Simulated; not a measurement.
VSe2:

```
Se V
1.0
     3.35500    0.00000    0.00000
    -1.67750    2.90552    0.00000
     0.00000    0.00000    6.13400
Se V
2 1
Direct
  0.66667 0.33333 0.75000
  0.33333 0.66667 0.25000
  0.00000 0.00000 0.00000
```

Base run:

```yaml
Program: an electronic-structure code
Functional: revPBE
Potentials_or_basis: built-in PAW
Cutoff: "420 eV (not typed: the program's choice for these potentials)"
k_mesh: 9 × 9 × 5
Occupations: fermi-dirac, width 0.05 eV
Spin: collinear spin, ferromagnetic start
Starting_moments: "[0.0, 0.0, 2.0] μB"
```

Its results: band gap on the k mesh none (metal or under the smearing width); pressure 4.9 GPa; net moment 0.72 μB per cell; site moments Se -0.04; V +0.70 μB; largest force 0.428 eV/Å.

Q: The run is repeated on the same cell with these changes: functional from revPBE to BLYP. What comes out?

A: Band gap on the k mesh none (metal or under the smearing width); pressure 8.4 GPa; net moment 0.67 μB per cell; site moments Se -0.03; V +0.64 μB; largest force 0.537 eV/Å.

Caveats: this functional lacks dispersion, which binds the layers, so the pressure and a relaxed spacing across them are unreliable; the PAW data sets come from PBE, with cores solved anew for the run's functional, which leaves a small shift of forces and pressure.

Wall times with 3 atoms in the input: revPBE band structure, 8.8 s; BLYP band structure, 10 s. They ran on 2 threads of Intel Xeon Platinum 8488C (Sapphire Rapids). Launch command: `dft run input.yaml --threads 2 --pin off --max-ram 5632MiB --backend cpu --events-out ev --progress --plain --runs-dir out`. This isn't a like-for-like benchmark. The hosts were shared with other jobs. The program was a development build.
